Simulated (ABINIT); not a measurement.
Crystal: AlPt3.

```
CELL_PARAMETERS angstrom
3.88993 0.00000 0.00000
0.00000 3.88993 0.00000
0.00000 0.00000 3.88993
ATOMIC_POSITIONS crystal
Pt 0.50000 0.00000 0.50000
Pt 0.50000 0.50000 0.00000
Pt 0.00000 0.50000 0.50000
Al 0.00000 0.00000 0.00000
```

The cell comes from a database or a generator and needn't be the stable form of this composition.

- Program: ABINIT 10.8.3 (patched build)
- Task: relaxation of cell and atoms
- Functional: PBE
- Potentials or basis: JTH PAW PBE v2.0
- Cutoff: 435 eV
- k mesh: 5 × 5 × 5
- Occupations: fermi-dirac, width 0.05 eV
- Spin: no spin polarisation

At the start: pressure 6.0 GPa; volume 14.72 Å³/atom.

**Question.** Where does the relaxation end?

**Answer.** Over 4 steps the energy falls by 6.7 meV/atom and the volume is 15.08 Å³/atom (+2.5 %); space group Pm-3m (No. 221, to 0.05 Å).

Step by step:
```
step  energy change (eV)  largest force (eV/Å)  pressure (GPa)  volume (Å³)
   1              0.0000                0.0000            5.98        58.86
   2             -0.0250                0.0000            1.49        59.94
   3             -0.0268                0.0000            0.06        60.32
   4             -0.0268                0.0000            0.00        60.33
```

Final structure:
```yaml
crystal:
  lattice:
    - [3.92212, 0.00000, 0.00000]
    - [0.00000, 3.92212, 0.00000]
    - [0.00000, 0.00000, 3.92212]
  atoms:
    - { symbol: Pt, position: [0.50000, 0.00000, 0.50000] }
    - { symbol: Pt, position: [0.50000, 0.50000, 0.00000] }
    - { symbol: Pt, position: [0.00000, 0.50000, 0.50000] }
    - { symbol: Al, position: [0.00000, 0.00000, 0.00000] }
```

Cost: the PBE cell relaxation behind this (4 atoms in its input) took 3.7 min of wall time on one thread of Intel Xeon at 2.5 GHz (Skylake/Cascade Lake). The command was `abinit run.abi > log 2>&1`. The host was shared with other jobs.
